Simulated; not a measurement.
## Calculated gradients around a point defect for SnO2 with Zr replacing Sn

Defect: Zr replacing Sn, neutral cell, 24 atoms; a supercell of SnO2 (rutile type, P4_2/mnm) built from a refined structure from the COD, with the ions relaxed around the defect (PBE).

Space group Fmmm (No. 69); a = 6.3730, b = 13.4011, c = 13.4011 Å.

```
site  Wyckoff  site symmetry       x       y       z
  Zr       4a            mmm  0.0000  0.0000  0.0000
 Sn2       4b            mmm  0.5000  0.0000  0.0000
 Sn3       8c          2/m..  0.0000  0.7500  0.7500
 Sn5       8d          .2/m.  0.7500  0.0000  0.7500
 Sn7       8e          ..2/m  0.7500  0.2500  0.0000
  O9       8i            mm2  0.0000  0.0000  0.8459
 O10       8i            mm2  0.5000  0.0000  0.8482
 O11      16m            m..  0.0000  0.7479  0.5976
 O13      16k            .2.  0.7500  0.8474  0.7500
 O15      16o            ..m  0.7481  0.0981  0.0000
```

One atom of each set is listed; the run and its k-mesh use a cell of 24 atoms with edges of 7.42, 7.42, 7.42 Å.

Level of theory: DFT, PBE, plane waves and PAW, scalar-relativistic, 420 eV cutoff, Γ-centred 4×4×4 k-points, Fermi–Dirac smearing 0.01 eV.

Conventions: |V_zz| ≥ |V_yy| ≥ |V_xx|, η = (V_xx − V_yy)/V_zz, C_Q = eQV_zz/h.

Moments used: Q(91Zr) = -176.0 mb; Q(17O) = -25.58 mb. A dash for C_Q marks nuclei without such a moment.

The last gradient column comes from a run on the pure host: its own cell of 6 atoms at the same lattice, PBE, 7×7×10 k-points, ions relaxed with PBE. Small differences can come from the two k-meshes. Its pressure is 11 GPa.

(1) List the sites by distance from the defect with their parameters.

Results:

(1) The run is not spin-polarised.

```
site  atoms alike  distance (Å)  V_zz (10²¹ V/m²)     η  C_Q (MHz)  V_zz (η) in the pure host
  Zr            1          0.00              8.39  0.38      -35.7             Sn 5.70 (0.53)
  O9            2          2.06             -7.28  0.74       4.51              -10.59 (0.14)
 O15            4          2.07              7.40  0.79      -4.58              -10.59 (0.14)
 Sn2            1          3.19              3.89  0.29          –                5.70 (0.53)
 O11            4          3.57            -10.57  0.16       6.54              -10.59 (0.14)
 Sn5            2          3.71              6.48  0.60          –                5.70 (0.53)
 O13            4          4.24            -10.54  0.16       6.52              -10.59 (0.14)
 Sn3            2          4.74              5.91  0.35          –                5.70 (0.53)
```

The nearest sites are listed, then the nearest (where missing) and the farthest of each element: 8 of 10 sites, with |V_zz| up to 10.50 on the others.

Against the pure host, among the host's own atoms, the gradient tensor moves most on O15 at 2.07 Å, by 5.66 along its most changed direction (V_zz from -10.59 to 7.40, now along another axis); on Sn3, the farthest listed (4.74 Å), it moves by 0.75. On O15 the largest value lies along another axis than in the host, so the two V_zz can't be compared directly.

The impurity has 6 O at 2.06–2.07 Å.

The defect repeats with the cell of 24 atoms, so it feels its images. Sn2, Sn5, O13 and Sn3 lie about as near to a second image as to the first, so V_zz and η there (zeros too) aren't those beside a lone defect. The relaxation keeps the site symmetry mmm of the start, so the impurity can't leave its site; a start off the site could end lower. Without spin–orbit coupling (the program notes it for Sn and Zr) the gradients can shift by some per cent, and by up to a factor of two, as the program warns. The cell keeps the host's lattice, and with the defect in it the PBE pressure is 12 GPa.

The relaxation (4 steps) took 1.8 min of wall time (1.8 min of CPU time) and 0.94 GiB at its peak, on 1 thread of Arm Neoverse V2 (aarch64; 8 cores open to the job, memory cap 3.0 GiB, no GPU), a shared host with a load of 0.4 a core.
